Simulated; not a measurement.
Set up this calculation, as the native input.

- Task: relaxation of cell and atoms
- Functional: PBEsol
- Dispersion: D4
- Potentials or basis: built-in PAW
- Cutoff: 420 eV (not typed: the program's choice for these potentials)
- k mesh: 8 × 8 × 4
- Occupations: fermi-dirac, width 0.05 eV
- Spin: collinear spin, ferromagnetic start
- Starting moments: [4.0, 4.0, 0.0, 0.0, 0.0] μB

CaMn2P2:

```
Mn Ca P
1.0
     3.79455    0.00000    0.00000
    -1.89728    3.28618    0.00000
     0.00000    0.00000    6.78174
Mn Ca P
2 1 2
Direct
  0.66667 0.33333 0.38335
  0.33333 0.66667 0.61665
  0.00000 0.00000 0.00000
  0.33333 0.66667 0.28199
  0.66667 0.33333 0.71801
```

The cell is a database's computed one.

One way to write it, as run:

input.yaml

```yaml
crystal:
  lattice:
    - [3.7945547274, 0.0, 0.0]
    - [-1.8972773637, 3.28618079, 0.0]
    - [0.0, 0.0, 6.781744]
  atoms:
    - { symbol: Mn, position: [0.6666666667, 0.3333333333, 0.38335], spin: 4.0 }
    - { symbol: Mn, position: [0.3333333333, 0.6666666667, 0.61665], spin: 4.0 }
    - { symbol: Ca, position: [0.0, 0.0, 0.0] }
    - { symbol: P, position: [0.3333333333, 0.6666666667, 0.281995] }
    - { symbol: P, position: [0.6666666667, 0.3333333333, 0.718005] }
hamiltonian:
  xc: pbesol
  pseudopotentials: { kind: paw }
  dispersion: d4
magnetization:
  spin_polarized: true
kpoints:
  mp_grid: { grid: [8, 8, 4] }
scf:
  occupations: { method: fermi_dirac, width: 0.05 }
output:
  forces: true
  stress: true
relax:
  f_tol: 0.01
  max_steps: 40
  cell: { stress_tol: 0.05 }
```

Potentials or basis: built-in PAW.

Launch:

```sh
$ dft run input.yaml --threads 2 --pin off --max-ram 5632MiB --backend cpu --events-out ev --progress --plain --runs-dir out
```

It gave:

- Relaxed volume: 15.83 Å³/atom
- Relaxed cell: a = 3.710 Å, b = 3.710 Å, c = 6.642 Å, α = 90.00°, β = 90.00°, γ = 120.00°
- Space group after relaxing (to 0.05 Å): P-3m1 (No. 164)
- Energy gained by relaxing: 24.3 meV/atom
- Ionic steps: 6
- Pressure after relaxing: 0.0 GPa
- Largest force after relaxing: 0.004 eV/Å
- Net moment: 3.35 μB per cell
- Absolute moment: 3.77 μB per cell
- Site moments: Mn +1.59; Ca -0.00; P -0.06 μB

Caveat: the plane-wave basis is chosen anew once the cell has moved, so the energies of steps on either side of that aren't comparable; only a ferromagnetic start was run, and an antiferromagnetic order may lie lower in energy; the PAW data sets come from PBE, with cores solved anew for the run's functional, which leaves a small shift of forces and pressure.

It took 78 s on 2 threads of Intel(R) Xeon(R) Processor @ 2.50GHz (Skylake/Cascade Lake) (shared host), peak memory 0.52 GiB.
